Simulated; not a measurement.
# Structure relaxation of SnF3

Level of theory: DFT PBE, scalar-relativistic, plane waves, PAW. Cutoff 420 eV, Γ-centred k mesh, Gaussian smearing, no spin polarisation in the final step.

The start is a database structure of SnF3, space group Fm-3m (No. 225).

```yaml
crystal:
  lattice:
    - [0.00000, 4.16050, 4.16050]
    - [4.16050, 0.00000, 4.16050]
    - [4.16050, 4.16050, 0.00000]
  atoms:
    - { symbol: Sn, position: [0.00000, 0.00000, 0.00000] }
    - { symbol: Sn, position: [0.50000, 0.50000, 0.50000] }
    - { symbol: F, position: [0.72400, 0.27600, 0.27600] }
    - { symbol: F, position: [0.27600, 0.72400, 0.27600] }
    - { symbol: F, position: [0.27600, 0.72400, 0.72400] }
    - { symbol: F, position: [0.72400, 0.27600, 0.72400] }
    - { symbol: F, position: [0.27600, 0.27600, 0.72400] }
    - { symbol: F, position: [0.72400, 0.72400, 0.27600] }
```

Steps on the 4×4×4 mesh (8 atoms). 8 of 8 steps are shown, and the free energy counts from the last. Trial steps that were taken back and renewals of the plane-wave basis can be among the rows.

| step | ΔF (meV/atom) | V (Å³/atom) | P (GPa) | largest force component (eV/Å) |
| --- | --- | --- | --- | --- |
| 1 | 205.0 | 18.00 | 19.74 | 2.983 |
| 2 | 34.3 | 20.77 | 1.66 | 0.810 |
| 3 | 24.1 | 20.69 | 0.50 | 0.195 |
| 4 | 23.4 | 20.70 | 0.07 | 0.020 |
| 5 | 3.0 | 20.70 | 1.62 | 0.023 |
| 6 | 1.8 | 21.13 | 0.43 | 0.000 |
| 7 | 2.2 | 21.30 | -0.01 | 0.009 |
| 8 | 0.0 | 21.30 | 0.03 | 0.008 |

A final relaxation ran on a 6×6×6 mesh. The relaxed crystal, Fm-3m (No. 225):

Space group Fm-3m (No. 225). a = 8.800 Å, b = 8.800 Å, c = 8.800 Å, α = 90.00°, β = 90.00°, γ = 90.00°
```tsv
atom	site	symmetry	x	y	z
Sn	4a	m-3m	0.0000	0.0000	0.0000
Sn	4b	m-3m	0.5000	0.0000	0.0000
F	24e	4m.m	0.2720	0.0000	0.0000
```

```yaml
Volume_per_atom: 21.30 Å³
Density: 3.42 g/cm³
Energy_over_the_elements: -2.413 eV/atom
Gap_on_the_6×6×6_mesh: 2.85 eV
```

The zero of energy is the elements' standard structures at the same level (F₂ as a molecule); no fitted shifts are applied.

The final run used a 6×6×6 mesh on its 8-atom cell and 0.02 eV smearing.

A structure relaxed within its symmetry needn't be a true minimum.

Cost: 3 runs of about 0.91 core-minutes in all, on Arm Neoverse V1 (shared hosts).